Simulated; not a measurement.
Input and command of a plane-wave DFT calculation:

```yaml
crystal:
  lattice:
    - [3.4297831874, 0.0, 0.0]
    - [-1.7148915937, 2.9702793698, 0.0]
    - [0.0, 0.0, 15.8520222321]
  atoms:
    - { symbol: In, position: [0.7642257552, 0.4047515429, 0.5706015869] }
    - { symbol: In, position: [0.6666666667, 0.3333333333, 0.4104733829] }
    - { symbol: O, position: [0.0, 0.0, 0.6398766429] }
    - { symbol: O, position: [0.0, 0.0, 0.3601233571] }
basis:
  ecutwfc: 420
kpoints:
  mp_grid: { grid: [12, 12, 2] }
hamiltonian:
  xc: pbe
  dispersion: d3bj
scf:
  occupations: { method: gaussian, width: 0.05 }
output:
  forces: true
  stress: true
  eigenvalues: true
```

```bash
dft run input.yaml --threads 2 --pin off --max-ram 5120MiB --backend cpu --events-out ev --progress --plain --runs-dir out
```

Processor: AMD EPYC 9R45 96-Core Processor (Zen 5), 2 threads, on a host shared with other jobs.

**Question.** Estimate time, memory and problem size.

**Answer.** About 7.3 s on 2 threads of AMD EPYC 9R45 96-Core Processor (Zen 5) (shared host), peak memory 0.73 GiB. It solves 23 bands at 148 k points (the mesh reduced by symmetry) with about 3149 plane waves, in 8 SCF iterations.
